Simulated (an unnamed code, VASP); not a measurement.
HfS2: VASP beside the unnamed code

INCAR

```
SYSTEM = HfS2
  ALGO = Fast
  EDIFF = 1E-6
  EDIFFG = -0.01
  ENCUT = 600
  GGA = CA
  IBRION = 2
  ISIF = 3
  ISMEAR = -1
  LASPH = .True.
  LCHARG = .False.
  LREAL = .False.
  LWAVE = .False.
  NELM = 60
  NSW = 60
  PREC = Accurate
  SIGMA = 0.05
```

KPOINTS

```
k-points
0
Gamma
  8 8 5
  0 0 0
```

Contents of POSCAR:

```
HfS2
1.0
    3.6396641800      0.0000000000      0.0000000000
   -1.8198320900      3.1520416411      0.0000000000
    0.0000000000      0.0000000000      6.0555624700
Hf S
1 2
Direct
    0.0000000000      0.0000000000      0.0000000000
    0.3333333333      0.6666666667      0.2360479500
    0.6666666667      0.3333333333      0.7639520500
```

input.yaml

```yaml
crystal:
  lattice:
    - [3.63966418, 0.0, 0.0]
    - [-1.81983209, 3.1520416411, 0.0]
    - [0.0, 0.0, 6.05556247]
  atoms:
    - { symbol: Hf, position: [0.0, 0.0, 0.0] }
    - { symbol: S, position: [0.3333333333, 0.6666666667, 0.23604795] }
    - { symbol: S, position: [0.6666666667, 0.3333333333, 0.76395205] }
hamiltonian:
  xc: lda
  pseudopotentials: { kind: paw }
kpoints:
  mp_grid: { grid: [8, 8, 5] }
scf:
  occupations: { method: fermi_dirac, width: 0.05 }
output:
  forces: true
  stress: true
relax:
  f_tol: 0.01
  max_steps: 40
  cell: { stress_tol: 0.05 }
```

The cell is a database's computed one.

Alike in both runs: task relaxation of cell and atoms; functional LDA; k mesh 8 × 8 × 5; occupations fermi-dirac, width 0.05 eV; no spin polarisation.

|  | VASP | unnamed code |
| --- | --- | --- |
| version | VASP 6.6.1 | unnamed code |
| potentials or method | VASP PAW LDA potentials, release 64 (Hf_pv, S) | unnamed-code PAW |
| plane-wave cutoff (eV) | 600 | 420 |
| valence electrons in the cell | 22 | 38 |

The unnamed code gave:

```
relaxed volume (Å³/atom)                                     : 20.76
relaxed cell length with the largest relative difference (Å) : 3.558
energy change over the relaxation (meV/atom)                 : -22
```

**Question.** What did VASP give for the same quantities?

**Answer.** Relaxed volume (Å³/atom): 20.74; relaxed cell length with the largest relative difference (Å): 3.555; energy change over the relaxation (meV/atom): -23.

The two sets of potentials don't hold the same shells in valence.

Caveats: the plane-wave basis is chosen anew once the cell has moved, so the energies of steps on either side of that aren't comparable (unnamed code); the PAW data sets come from PBE, with cores solved anew for the run's functional, which leaves a small shift of forces and pressure (unnamed code). A k mesh can miss the band edges.

How long it took:

|  | VASP | unnamed code |
| --- | --- | --- |
| wall time | not given | 24 s |
| run on | 1 core | 2 threads |
| processor | Intel Xeon Platinum 8488C (Sapphire Rapids) | Intel Xeon at 2.5 GHz (Skylake/Cascade Lake) |
| launch command | `mpirun -np 1 vasp_std > vasp.out` | `dft run input.yaml --threads 2 --pin off --max-ram 5632MiB --backend cpu --events-out ev --progress --plain --runs-dir out` |

Each run was timed once on a shared host, so it is rough. The unnamed code's time covers its whole relaxation, of 7 steps. The unnamed code was a development build. These times show the scale of the cost.
